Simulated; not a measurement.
## ZnSeO4: field gradients at two levels of theory

Cell: a computed structure from the Materials Project (it need not be an observed phase), taken as it stands.

Space group Pnma (No. 62); a = 9.0635, b = 6.7152, c = 4.9156 Å.

```
site  Wyckoff  site symmetry       x       y       z
  Zn       4a             -1  0.0000  0.0000  0.0000
  Se       4c            .m.  0.8191  0.2500  0.4709
  O9       8d              1  0.8750  0.0435  0.3248
 O10       4c            .m.  0.8760  0.2500  0.7921
 O12       4c            .m.  0.8654  0.7500  0.9337
```

One atom of each set is listed.

First run. Level of theory: DFT, PBE, plane waves and PAW, scalar-relativistic, 420 eV cutoff, Γ-centred 3×3×4 k-points, Fermi–Dirac smearing 0.02 eV.

```
site  V_zz (10²¹ V/m²)     η
  Zn              6.09  0.90
  Se             -1.76  0.75
  O9             17.56  0.31
 O10             17.90  0.23
 O12             17.00  0.40
```

Second run. The same atoms and settings, except that the functional is LDA.

Problem. Given the first result, estimate the second.

Solution. 

```
site   V_zz     η  change of V_zz
  Zn   6.09  0.90            0.00
  Se  -1.76  0.65            0.00
  O9  17.25  0.31           -0.31
 O10  17.54  0.24           -0.36
 O12  16.67  0.41           -0.33
```

The largest change of V_zz is on O10, from 17.90 to 17.54. In per cent, |V_zz| changes by 0 on Zn, 0 on Se, -2 on O (all sites that start above 0.5).

For the first run: At this cell the PBE pressure is 6 GPa, so with PBE the cell would grow if it were relaxed. The entry's cell may itself be off. The largest force is 0.4 eV/Å, so the atoms aren't at the calculated equilibrium and relaxing them would move these values.

Time and hardware: of two timed runs behind this (inputs of 24 atoms), the shorter took 53 s of wall time and the longer 56 s, on one thread of Arm Neoverse V1. Launch command: `dft run input.yaml --threads 1 --pin off --max-ram 2560MiB --backend cpu --events-out ev --progress --plain --runs-dir out`. The hosts were shared, and the program was a development build.
